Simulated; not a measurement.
# NiH2O2: the cost of one run

Method: DFT, PAW plane waves, pbe+U.

## 1. The system as given

Symmetry: P-3m1, No. 164, trigonal system. Conventional cell: a = 3.127 Å, b = 3.127 Å, c = 4.606 Å, α = 90.00°, β = 90.00°, γ = 120.00°. Ni (site symmetry -3m) is surrounded by 6 O at 2.06 Å. Around H (site symmetry 3m) lie 1 O at 1.10 Å. O (site symmetry 3m) is surrounded by 1 H at 1.10 Å.

Coordinates:

```xyz
10
Lattice="6.2536 0.0000 0.0000 -1.5634 2.7079 0.0000 0.0000 0.0000 4.6060" Properties=species:S:1:pos:R:3 pbc="T T T"
Ni    0.0000    0.0000    0.0000
H     0.0000    1.8053    2.0897
H     1.5634    0.9026    2.5163
O     0.0000    1.8053    0.9917
O     1.5634    0.9026    3.6143
Ni    3.1268    0.0000    0.0000
H     3.1268    1.8053    2.0897
H     4.6902    0.9026    2.5163
O     3.1268    1.8053    0.9917
O     4.6902    0.9026    3.6143
```

## 2. A run

File input.yaml:

```yaml
crystal:
  lattice:
    - [6.2536, 0.0, 0.0]
    - [-1.5634, 2.70788823, 0.0]
    - [0.0, 0.0, 4.606]
  atoms:
    - { symbol: Ni, position: [0.0, 0.0, 0.0], spin: 2.0 }
    - { symbol: H, position: [0.16666667, 0.66666667, 0.4537] }
    - { symbol: H, position: [0.33333333, 0.33333333, 0.5463] }
    - { symbol: O, position: [0.16666667, 0.66666667, 0.2153] }
    - { symbol: O, position: [0.33333333, 0.33333333, 0.7847] }
    - { symbol: Ni, position: [0.5, 0.0, 0.0], spin: 2.0 }
    - { symbol: H, position: [0.66666667, 0.66666667, 0.4537] }
    - { symbol: H, position: [0.83333333, 0.33333333, 0.5463] }
    - { symbol: O, position: [0.66666667, 0.66666667, 0.2153] }
    - { symbol: O, position: [0.83333333, 0.33333333, 0.7847] }
  symmetry: { tolerance: 0.0003 }
hamiltonian:
  xc: pbe
  pseudopotentials: { kind: paw, paw: { folder: soft_1 } }
  hubbard: { sites: [{ species: Ni, l: d, u_eff: 6.4 }] }
basis:
  ecutwfc: 420
magnetization:
  spin_polarized: true
scf:
  occupations: { method: fermi_dirac, width: 0.05 }
kpoints:
  mp_grid: { grid: [4, 8, 5], shift: [0, 0, 0] }
output:
  forces: true
  stress: true
  eigenvalues: true
  write_density: true
  write_potential: true
  elf: true
  volumetric_format: npy
```

Run with:

```bash
$ dft run input.yaml --threads 2 --pin off --max-ram 5120MiB --backend cpu --events-out ev --progress --plain --runs-dir out
```

Q: Estimate wall time and peak memory on 2 threads of Intel Xeon 6975P-C (Granite Rapids), shared host.

About 23 s, with a peak of 1.2 GiB.
